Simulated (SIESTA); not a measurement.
Runs of SIESTA 5.4.2 on YN. The structure is cubic, space group Fm-3m (No. 225). The conventional cell has a = 4.877 Å, b = 4.877 Å, c = 4.877 Å, α = 90.00°, β = 90.00°, γ = 90.00°. Y (site symmetry m-3m) is surrounded by 6 N at 2.44 Å. N (site symmetry m-3m) has 6 Y at 2.44 Å as nearest neighbours. 

| task | level | potentials or basis | cell | gap on the mesh (eV) | pressure (GPa) | V0 of scaled cells (Å³/atom) | B0 (GPa) |
| --- | --- | --- | --- | --- | --- | --- | --- |
| equation of state | LDA | PseudoDojo 0.4 standard (LDA files), DZP (energy shift 0.003 Ry; two zetas on semicore shells) | as given | - | - | 14.15 | 179 |
| equation of state | PBE | PseudoDojo 0.4 standard (PBE files), DZP (energy shift 0.003 Ry; two zetas on semicore shells) | as given | - | - | 14.91 | (a) |
| equation of state | PBEsol | PseudoDojo 0.4 standard (PBEsol files), DZP (energy shift 0.003 Ry; two zetas on semicore shells) | as given | - | - | (b) | 168 |
| single point | PBE | PseudoDojo 0.4 standard (PBE files), DZP (energy shift 0.003 Ry; two zetas on semicore shells) | atoms moved at random, drawn with an rms of 0.05 Å | 0.23 | 4.9 | - | - |
| single point | PBE | PseudoDojo 0.4 standard (PBE files), DZP (energy shift 0.003 Ry; two zetas on semicore shells) | as given | 0.12 | 4.6 | - | - |

Alike in all rows: no spin polarisation; k mesh 9 × 9 × 9; smearing fermi-dirac 0.05 eV; grid cutoff 800 Ry; energy shift 0.003 Ry.

Question: Estimate the missing entries.

Answer: (a) 157; (b) 14.46.

Caveats: the basis of atomic orbitals isn't converged, which shifts pressures, moduli and gaps; an odd mesh through Γ misses points on the zone boundary, where band edges often lie (some runs).

A k mesh can miss the band edges, and the runs leave out spin-orbit coupling on Y.

Wall-clock times with 2 atoms in the input: PBE single point (2 runs), 72 to 77 s each; LDA equation of state, 6.1 min; PBE equation of state, 8.8 min; PBEsol equation of state, 14 min. They ran on one thread of various AMD EPYC, Arm Neoverse and Intel Xeon processors. Each time covers all that its run computed. The hosts were shared, so the times are rough.
